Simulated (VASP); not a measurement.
# TiSe (P6_3/mmc) in VASP: notebook

One crystal, TiSe, is run at these levels: PBE, BLYP; tasks: single point, atomic charges.

All numbers are computed with VASP 6.6.1; they aren't measurements. Logs are shortened: lines on timing, memory, paths and dates and some standing lists are left out, and cuts for length are marked.

### 1 The structure

The structure is hexagonal, space group P6_3/mmc (No. 194). The conventional cell has a = 3.559 Å, b = 3.559 Å, c = 6.220 Å, α = 90.00°, β = 90.00°, γ = 120.00°. Se (site symmetry -6m2) has 6 Ti at 2.58 Å as nearest neighbours. Ti (site symmetry -3m) is surrounded by 6 Se at 2.58 Å.

### 2 Single point, PBE

The input, INCAR:

```
SYSTEM = TiSe
  ALGO = Normal
  EDIFF = 1E-6
  ENCUT = 520
  GGA = PE
  ISIF = 2
  ISMEAR = 0
  LASPH = .True.
  LCHARG = .True.
  LELF = .True.
  LREAL = .False.
  LVHAR = .True.
  LWAVE = .False.
  NBANDS = 26
  NELM = 100
  PREC = Accurate
  SIGMA = 0.02
```

The input, KPOINTS:

```
k-points
0
Gamma
  9 9 5
  0 0 0
```

The input, POSCAR:

```
TiSe
1.0
    3.5590000000      0.0000000000      0.0000000000
   -1.7795000000      3.0821844121      0.0000000000
    0.0000000000      0.0000000000      6.2200000000
Se Ti
2 2
Direct
    0.6666666667      0.3333333333      0.7500000000
    0.3333333333      0.6666666667      0.2500000000
    0.0000000000      0.0000000000      0.5000000000
    0.0000000000      0.0000000000      0.0000000000
```

Potentials or basis: VASP PAW PBE potentials, release 64 (Se, Ti_sv).

Command:

```
$ cat potpaw_PBE.64/Se/POTCAR potpaw_PBE.64/Ti_sv/POTCAR > POTCAR
$ mpirun -np 1 vasp_std > vasp.out
```

OUTCAR:

```text
SYSTEM = TiSe
   EDIFF = 1E-6
   ENCUT = 520
   GGA = PE
   ISIF = 2
   ISMEAR = 0
   LASPH = .True.
   LREAL = .False.
   NELM = 100
   PREC = Accurate

 ion  position               nearest neighbor table
   1  0.667  0.333  0.750-   3 2.58   4 2.58   3 2.58   4 2.58   3 2.58   4 2.58
   2  0.333  0.667  0.250-   3 2.58   4 2.58   3 2.58   4 2.58   3 2.58   4 2.58
   3  0.000  0.000  0.500-   1 2.58   2 2.58   1 2.58   2 2.58   1 2.58   2 2.58
   4  0.000  0.000  0.000-   1 2.58   2 2.58   1 2.58   2 2.58   1 2.58   2 2.58

  LATTYP: Found a hexagonal cell.
 ALAT       =     3.5590000000
 C/A-ratio  =     1.7476819331

  Lattice vectors:

 A1 = (   3.5590000000,   0.0000000000,   0.0000000000)
 A2 = (  -1.7795000000,   3.0821844121,   0.0000000000)
 A3 = (   0.0000000000,   0.0000000000,   6.2200000000)

Analysis of symmetry for initial positions (statically):
=====================================================================
 Subroutine PRICEL returns:
 Original cell was already a primitive cell.

 Routine SETGRP: Setting up the symmetry group for a
 hexagonal supercell.

 Subroutine GETGRP returns: Found 24 space group operations
 (whereof 12 operations were pure point group operations)
 out of a pool of 24 trial point group operations.

The static configuration has the point symmetry D_3d.
 The point group associated with its full space group is D_6h.

Analysis of symmetry for dynamics (positions and initial velocities):
=====================================================================
 Subroutine PRICEL returns:
 Original cell was already a primitive cell.

 Routine SETGRP: Setting up the symmetry group for a
 hexagonal supercell.

 Subroutine GETGRP returns: Found 24 space group operations
 (whereof 12 operations were pure point group operations)
 out of a pool of 24 trial point group operations.

The dynamic configuration has the point symmetry D_3d.
 The point group associated with its full space group is D_6h.

 Subroutine INISYM returns: Found 24 space group operations
 (whereof 12 operations are pure point group operations),
 and found     1 'primitive' translations

----------------------------------------------------------------------------------------

                                     Primitive cell

[... 81 lines left out ...]
   ions per type =               2   2
   NGX,Y,Z   is equivalent  to a cutoff of  13.08, 13.08, 12.83 a.u.
   NGXF,Y,Z  is equivalent  to a cutoff of  26.16, 26.16, 25.66 a.u.
 SYSTEM =  TiSe
   PREC   = accura    normal or accurate (medium, high low for compatibility)
   ISTART =      0    job   : 0-new  1-cont  2-samecut
   ICHARG =      2    charge: 1-file 2-atom 10-const
   ISPIN  =      1    spin polarized calculation?
   LNONCOLLINEAR =      F non collinear calculations
   LSORBIT =      F    spin-orbit coupling
   LASPH  =      T    aspherical Exc in radial PAW
   ENCUT  =  520.0 eV  38.22 Ry    6.18 a.u.   6.62  6.62 11.57*2*pi/ulx,y,z
   NELM   =    100;   NELMIN=  2; NELMDL= -5     # of ELM steps
   EDIFF  = 0.1E-05   stopping-criterion for ELM
[... 12 lines left out ...]
   EMIN   =  10.00;   EMAX   =-10.00  energy-range for DOS
   EFERMI =   0.00;   METHOD = LEGACY
   ISMEAR =     0;   SIGMA  =   0.02  broadening in eV -4-tet -1-fermi 0-gaus
   EFERMI_NEDOS =   21; number of points for ismear=-14 and -15
   IALGO  =     38    algorithm
   IMIX   =      4    mixing-type and parameters
     AMIX     =   0.40;   BMIX     =  1.00
     AMIX_MAG =   1.60;   BMIX_MAG =  1.00
  volume/ion in A,a.u.               =      17.06       115.11
  Fermi-wavevector in a.u.,A,eV,Ry     =   1.322868  2.499859 23.809937  1.749981
  Thomas-Fermi vector in A             =   2.452518
   LORBIT       =      0    0 simple, 1 ext, 2 COOP (PROOUT), +10 PAW based schemes
   GGA     = PE    functional components
   LHFCALC =     F    Hartree Fock is set to
   AEXX    =    0.0000 exact exchange contribution
   IVDW    =     0    specifies the selected vdW correction
   LEPSILON=     F    determine dielectric tensor
   LRPA    =     F    only Hartree local field effects (RPA)
 non-spin polarized calculation
 Gauss-broadening in eV      SIGMA  =   0.02
  energy-cutoff  :      520.00
  volume of cell :       68.23
 maximum number of plane-waves:      1871
 NGX is ok and might be reduce to    28
   NGX = 13   NGY = 13   NGZ = 23

 number of electron      35.9999994 magnetization

 Free energy of the ion-electron system (eV)
  ---------------------------------------------------
  ext. energy  EPLUGINS =         0.00000000
  ---------------------------------------------------
  free energy    TOTEN  =       -26.79558902 eV

  energy without entropy =      -26.79505287  energy(sigma->0) =      -26.79532095

 E-fermi :   8.8555     XC(G=0): -11.3257

 val. band max:        8.8246745850   @ k =   0.2222   0.0000   0.2000
 cond. band min:       8.8635115839   @ k =   0.3333   0.3333   0.2000
 fundamental gap:      0.0388369989
 Fermi energy:         8.8554786541

 k-point     1 :       0.0000    0.0000    0.0000
  band No.  band energies     occupation
      1     -48.5512      2.00000
      2     -48.5307      2.00000
      3     -24.9342      2.00000
      4     -24.8588      2.00000
      5     -24.8588      2.00000
      6     -24.8346      2.00000
[... 685 lines left out ...]
     25      11.8538      0.00000
     26      11.8538      0.00000

 [... further k-points ...]

------------------------ aborting loop because EDIFF is reached ----------------------------------------

  FORCE on cell =-STRESS in cart. coord.  units (eV):
  Direction    XX          YY          ZZ          XY          YZ          ZX
  --------------------------------------------------------------------------------------
  -------------------------------------------------------------------------------------
  Total        0.5425183      0.5425183      4.9192189      0.0000000     -0.0000000      0.0000000
  in kB       12.7393706     12.7393706    115.5127006      0.0000000     -0.0000000      0.0000000
  external PRESSURE =      46.9971473 kB  Pullay stress =       0.0000000 kB

 VOLUME and BASIS-vectors are now :
 -----------------------------------------------------------------------------
  energy-cutoff  :      520.00
  volume of cell :       68.23
      direct lattice vectors                 reciprocal lattice vectors
     3.559000000  0.000000000  0.000000000     0.280977803  0.162222610  0.000000000
    -1.779500000  3.082184412  0.000000000     0.000000000  0.324445220  0.000000000
     0.000000000  0.000000000  6.220000000     0.000000000  0.000000000  0.160771704

 POSITION                                       TOTAL-FORCE (eV/Angst)
 -----------------------------------------------------------------------------------
      1.77950      1.02739      4.66500        -0.000000      0.000000      0.000000
     -0.00000      2.05479      1.55500        -0.000000     -0.000000      0.000000
      0.00000      0.00000      3.11000         0.000000      0.000000      0.000000
      0.00000      0.00000      0.00000         0.000000      0.000000      0.000000
 -----------------------------------------------------------------------------------
    total drift:                               -0.000000      0.000000     -0.000000

  FREE ENERGIE OF THE ION-ELECTRON SYSTEM (eV)
  ---------------------------------------------------
  free  energy   TOTEN  =       -26.7955890218 eV

  energy  without entropy=      -26.7950528708  energy(sigma->0) =      -26.79532095
```

It took 61 s on 1 thread of Intel Xeon Platinum 8488C (Sapphire Rapids), shared host; peak memory 0.21 GiB.

What came out:

- Free energy: -26.7956 eV
- Pressure: 4.7 GPa
- Band gap on the k mesh: none (metal or under the smearing width)

### 3 Single point, PBE

The input, run.py:

```python
from ase.calculators.vasp import Vasp
from ase.dft.bandgap import bandgap
from ase.io import read

atoms = read('TiSe.xyz')
calc = Vasp(
    directory='calc',
    xc='pbe',
    pp='PBE',
    setups='recommended',
    prec='Accurate',
    encut=520,
    ediff=1e-07,
    ismear=0,
    sigma=0.02,
    lreal=False,
    lasph=True,
    nelm=100,
    algo='Fast',
    isif=2,
    lwave=False,
    lcharg=True,
    lelf=True,
    lvhar=True,
    kpts=[9, 9, 5],
    gamma=True,
    nbands=26,
)
atoms.calc = calc

print('energy (eV):', atoms.get_potential_energy())
print('free energy (eV):', atoms.get_potential_energy(force_consistent=True))
print('forces (eV/A):')
print(atoms.get_forces())
print('stress (eV/A^3, Voigt):', atoms.get_stress())
print('Fermi level (eV):', calc.get_fermi_level())
gap, top, bottom = bandgap(calc)
print('band gap (eV):', gap, 'from (spin, k, band)', top, 'to', bottom)
```

The input, TiSe.xyz:

```xyz
4
Lattice="3.5590000000 0.0000000000 0.0000000000 -1.7795000000 3.0821844121 0.0000000000 0.0000000000 0.0000000000 6.2200000000" Properties=species:S:1:pos:R:3 pbc="T T T"
Se     1.7795000002      1.0273948039      4.6650000000
Se    -0.0000000002      2.0547896082      1.5550000000
Ti     0.0000000000      0.0000000000      3.1100000000
Ti     0.0000000000      0.0000000000      0.0000000000
```

Potentials or basis: VASP PAW PBE potentials, release 64 (Se, Ti_sv).

Command:

```
$ python run.py
```

It took 4.8 min on 1 thread of Intel Xeon Platinum 8488C (Sapphire Rapids), shared host; peak memory 0.22 GiB.

Results (log left out):

- Free energy: -26.7956 eV
- Pressure: 4.7 GPa
- Band gap on the k mesh: none (metal or under the smearing width)

Stress tensor (GPa, compression positive):
```
 1.29  0.00  0.00
 0.00  1.29  0.00
 0.00  0.00 11.57
```

Levels at points of the mesh, in eV from the Fermi level:
```
           k point  band 15  band 16  band 17  band 18  band 19  band 20  band 21  band 22
(0.00, 0.00, 0.00)    -1.90    -1.69    -1.69    -0.47    -0.47    -0.44    -0.44     1.16
```

### 4 Atomic charges, BLYP

The input, INCAR:

```
AGGAC = 1.0
AGGAX = 1.0
ALDAC = 0.0
ALDAX = 1.0
ALGO = Normal
EDIFF = 1E-6
ENCUT = 520
GGA = B5
ISIF = 2
ISMEAR = 0
LASPH = True
LCHARG = True
LELF = True
LORBIT = 11
LREAL = False
LVHAR = True
LWAVE = False
NELM = 80
PREC = Accurate
SIGMA = 0.05
```

The input, KPOINTS:

```
k-points
0
Gamma
  9 9 5
```

POSCAR is that of step 2.

Command:

```
$ cat potpaw_PBE.64/Se/POTCAR potpaw_PBE.64/Ti_sv/POTCAR > POTCAR
$ mpirun -np 1 vasp_std > vasp.out
```

Wall time 78 s (1 thread of Intel Xeon Platinum 8488C (Sapphire Rapids), shared host); peak memory 0.21 GiB.

Results (log left out):

| Quantity | Value |
| --- | --- |
| Free energy | -23.2880 eV |
| Pressure | 11.7 GPa |
| Band gap on the k mesh | none (metal or under the smearing width) |
| Valence electrons inside the program's atomic spheres | Se 4.04; Ti 10.35 |

Stress tensor (GPa, compression positive):
```
 8.86  0.00  0.00
 0.00  8.86  0.00
 0.00  0.00 17.44
```

Levels at points of the mesh, in eV from the Fermi level:
```csv
k point,band 16,band 17,band 18,band 19,band 20,band 21
"(0.00, 0.00, 0.00)",-1.73,-1.73,-0.46,-0.46,-0.44,-0.44
```

Caveat: the PAW data sets were made with another functional, which shifts forces and pressure a little.

### 5 The reference run

An earlier run on the cell as given: functional PBEsol; potentials or basis VASP PAW PBE potentials, release 64 (Se, Ti_sv); cutoff 520 eV; k mesh 9 × 9 × 5; occupations fermi-dirac, width 0.05 eV; no spin polarisation.

* Pressure: -0.4 GPa
* Band gap on the k mesh: none (metal or under the smearing width)

### 6 Overview

| task | level | smearing | ladder | gap on the mesh (eV) | pressure (GPa) |
| --- | --- | --- | --- | --- | --- |
| single point | PBE | gaussian 0.02 eV | - | none | 4.7 |
| atomic charges | BLYP | gaussian 0.05 eV | - | none | 11.7 |
| single point | PBEsol | fermi-dirac 0.05 eV | free | none | -0.4 |

Alike in all rows: potentials or basis VASP PAW PBE potentials, release 64 (Se, Ti_sv); no spin polarisation; cell as given; k mesh 9 × 9 × 5; cutoff (eV) 520.

Every run on the cell as given and a fine mesh finds a metal. The pressure there spans -0.4 GPa (PBEsol) to 11.7 GPa (BLYP); a positive pressure means that this level wants a larger cell, a negative one a smaller.

Caveats: the PAW data sets were made with another functional, which shifts forces and pressure a little (some runs).

Absolute energies hang on the potentials; compare differences alone.
